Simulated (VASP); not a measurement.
The system is MnSe.

```
Se Mn
1.0
     0.00000    2.73429    2.73429
     2.73429    0.00000    2.73429
     2.73429    2.73429    0.00000
Se Mn
1 1
Direct
  0.50000 0.50000 0.50000
  0.00000 0.00000 0.00000
```

The cell is a database's computed one.

* Program: VASP 6.6.1
* Task: relaxation of cell and atoms
* Functional: LDA
* Potentials or basis: VASP PAW LDA potentials, release 64 (Se, Mn_pv)
* Cutoff: 600 eV
* k mesh: 8 × 8 × 8
* Occupations: fermi-dirac, width 0.05 eV
* Spin: collinear spin, ferromagnetic start
* Starting moments: [0.0, 4.0] μB

At the start: pressure -9.5 GPa; volume 20.44 Å³/atom.

Q: Where does the relaxation end?

A: Over 5 steps the energy falls by 145.5 meV/atom and the volume is 16.52 Å³/atom (-19.2 %); space group Fm-3m (No. 225, to 0.05 Å); moment 3.83 μB per cell.

Step by step:
```
step  energy change (eV)  largest force (eV/Å)  pressure (GPa)  volume (Å³)
   1              0.0000                0.0000           -9.54        40.89
   2             -0.2819                0.0000           -2.73        34.10
   3             -0.2905                0.0000            0.52        32.66
   4             -0.2910                0.0000            0.23        32.88
   5             -0.2910                0.0000           -0.08        33.04
```

Final structure:
```
Se Mn
1.0
     0.00000    2.54679    2.54679
     2.54679    0.00000    2.54679
     2.54679    2.54679    0.00000
Se Mn
1 1
Direct
  0.50000 0.50000 0.50000
  0.00000 0.00000 0.00000
```

Caveat: the volume moved by over 15 % at a fixed basis, so the end points are rough; a cell with one magnetic atom can't hold antiferromagnetic order, which such compounds often take.

Run time: the LDA cell relaxation behind this (2 atoms in its input) needed 63 s of wall time on one MPI rank of Intel Xeon Platinum 8488C (Sapphire Rapids). Launch command: `mpirun -np 1 vasp_std > vasp.out`. The host was shared, so the time is rough.
